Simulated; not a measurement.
# An input for Cu

We look at Cu: a measured crystal structure (space group Fm-3m), with 1 atom per cell. Source: COD entry 4313203; it may be a high-temperature, high-pressure or metastable form.

Theory: development build ahead of 0.2.0, DFT, PBE, PAW, plane waves, scalar-relativistic.

```yaml
crystal:
  lattice:
    - [0.0, 1.79174, 1.79174]
    - [1.79174, 0.0, 1.79174]
    - [1.79174, 1.79174, 0.0]
  atoms:
    - { symbol: Cu, position: [0.0, 0.0, 0.0] }
hamiltonian:
  xc: pbe
  pseudopotentials: { kind: paw }
basis:
  ecutwfc: 420
kpoints:
  mp_grid: { grid: [12, 12, 12] }
scf:
  occupations: { method: fixed }
  lower_state_search: "off"
  max_iter: 50
output:
  forces: true
  stress: true
```

Command:
```sh
dft run input.yaml --threads 2 --pin off --max-ram 5120MiB --backend cpu --events-out ev --progress --plain --runs-dir out
```

Machine: 2 threads of Intel(R) Xeon(R) 6975P-C (Granite Rapids) (shared host).

Q: Does the program run this input?

A: No, it refuses it: inconsistent input (scf.occupations.method, magnetization): a σ = 0 step fill (method: fixed, or a smearing width below the step floor) cannot realise an odd electron count (19) without a locked total moment — the per-k integer fill puts the same N_el/2 bands in each spin channel; set magnetization.spin_polarized: true with magnetization.spin_locking.lock_magnetization: hard and an odd magnetization.initial_magnetization (the unpaired electron then fills one channel), or use a smearing method with a finite width, such as fermi_dirac

Q: What has to change?

A: The setting at fault is “fixed occupations”: with Fermi–Dirac smearing of 0.05 eV and the automatic number of bands the same cell converges in 6 iterations, with no gap on the k-mesh. Changes that cure it: Fermi–Dirac smearing of 0.1 eV (6 iterations, free energy shifted by -4.3 meV/atom, zero-width estimate shifted by +0.3 meV/atom, pressure 6.0 GPa against 5.9).
